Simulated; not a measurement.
# LaTaO4

**The experiment.** The Crystallography Open Database holds a cell as deposited of orthorhombic LaTaO4 (space group Cmc2_1), temperature not stated (2015, doi:10.1039/c4dt03721a): axes, shortest first, 3.946, 5.664, 14.706 Å, 13.70 Å³/atom.

Level of theory: DFT, r²SCAN, scalar-relativistic, no spin polarisation; plane waves to 500 eV with PAW datasets, Γ-centred 6×6×4 mesh, 0.05 eV Gaussian smearing; PAW files: the program's generated set soft_2.

```
CELL_PARAMETERS angstrom
1.97608 -7.35624 0.00000
1.97608 7.35624 0.00000
0.00000 0.00000 5.64902
ATOMIC_POSITIONS crystal
La 0.82874 0.17126 0.82822
La 0.17126 0.82874 0.32822
Ta 0.58514 0.41486 0.78100
Ta 0.41486 0.58514 0.28100
O 0.69896 0.30104 0.57459
O 0.30104 0.69896 0.07459
O 0.66323 0.33677 0.04789
O 0.33677 0.66323 0.54789
O 0.08649 0.91351 0.74813
O 0.91351 0.08649 0.24813
O 0.53070 0.46930 0.43817
O 0.46930 0.53070 0.93817
```

The chain of runs began from a cell as deposited in COD, expanded in volume.

The cell above was scaled in volume, and shape and atoms were relaxed at each volume within its symmetry. Energies are counted from the cell above.

Cell and atoms are those of this level's equilibrium.

```
V (Å³/atom)  ΔE (meV/atom)  P from the stress (GPa)
     13.139           9.37                     5.71
     13.412           2.25                     2.70
     13.686           0.00                     0.00
     13.960           2.08                    -2.37
     14.234           7.93                    -4.41
     14.644          22.53                    -6.89
```

**Question.** Do the energies and the pressures agree? Compare −ΔE/ΔV between neighbouring points (1 meV/Å³ = 0.1602 GPa) with the mean of their pressures.

**Answer.** 
| interval (Å³/atom) | −ΔE/ΔV (GPa) | mean P (GPa) |
| --- | --- | --- |
| 13.14 to 13.41 | 4.2 | 4.2 |
| 13.41 to 13.69 | 1.3 | 1.3 |
| 13.69 to 13.96 | -1.2 | -1.2 |
| 13.96 to 14.23 | -3.4 | -3.4 |
| 14.23 to 14.64 | -5.7 | -5.6 |
They differ by 0.05 GPa at most.

**Question.** What do the two routes give for V0, B0 and B0′?

**Answer.** A third-order Birch–Murnaghan fit of the energies: V0 = 13.68 Å³/atom, B0 = 126 GPa, B0′ = 6.1. A polynomial of P in ln V, with B = −dP/d ln V at P = 0: V0 = 13.69 Å³/atom, B0 = 126 GPa, B0′ = 5.4. B0′ isn't converged to its last digit.

B0·V0 = 125.6 GPa × 13.68 Å³ = 10.73 eV/atom sets the scale: near the minimum ΔE ≈ ½ B0 V0 x², with x = V/V0 − 1, and a pressure of 1.3 GPa squeezes the volume by about 1 %. At the ends of the curve: x = −4.0 % predicts 8.5 meV/atom and the run gives 9.4; x = +7.0 % predicts 26.4 meV/atom and the run gives 22.5. Compression costs more and expansion less than the parabola says, since the crystal stiffens as it shrinks; B0′ measures that.

**Comparison.** The computed cell (3.952, 5.649, 14.712 Å, 13.69 Å³/atom) differs from the database's by −0.1 % in volume, about −0.0 % in length. Agreement this close is partly luck: the calculation is for a static lattice, the crystal has zero-point motion and thermal expansion, roughly 0.7 to 1.8 % in volume at 300 K (room temperature assumed) by Grüneisen's rule, γ·3k_BT/(B0·V0) with γ of 1 to 2.5.

 Scalar-relativistic only: spin–orbit splittings of the heavy atoms' levels are missing.

The energy and stress curves describe the same smooth minimum, so the bulk modulus of about 126 GPa is numerically well founded within this symmetry. The softening on expansion reflects the asymmetry of cation–oxygen bonding: short-range repulsion between closed shells rises steeply on compression, while the attraction, Coulombic and, for Ta–O, partly covalent through empty Ta 5d and filled O 2p states, weakens more gradually as the ions separate.

The structure consists of sheets of corner-sharing TaO6 octahedra with La between them. Tilting of the octahedra and changes in the La–O spacing probably take up much of the strain, leaving the stiff Ta–O bonds less compressed than the volume alone would imply; the compression of the separate axes would test this. The near-perfect volume also hides a small cancellation, as the polar axis comes out slightly short (5.649 against 5.664 Å) and the other two slightly long. Nothing here ranks this polar phase against the known monoclinic polymorph, under pressure or without it.

Wall time of the runs with 12 atoms in the input, where recorded: r2SCAN single point, 2.2 min; r2SCAN fixed-volume relaxation (5 runs), 2.6 to 3.9 min each. They ran on 4 threads of Arm Neoverse V2. Launch command: `dft run input.yaml --threads 4 --pin off --max-ram 8192MiB --backend cpu --events-out ev --progress --plain --runs-dir out`. Each time covers all that its run computed. The hosts were shared, so the times are rough. The program was a development build.
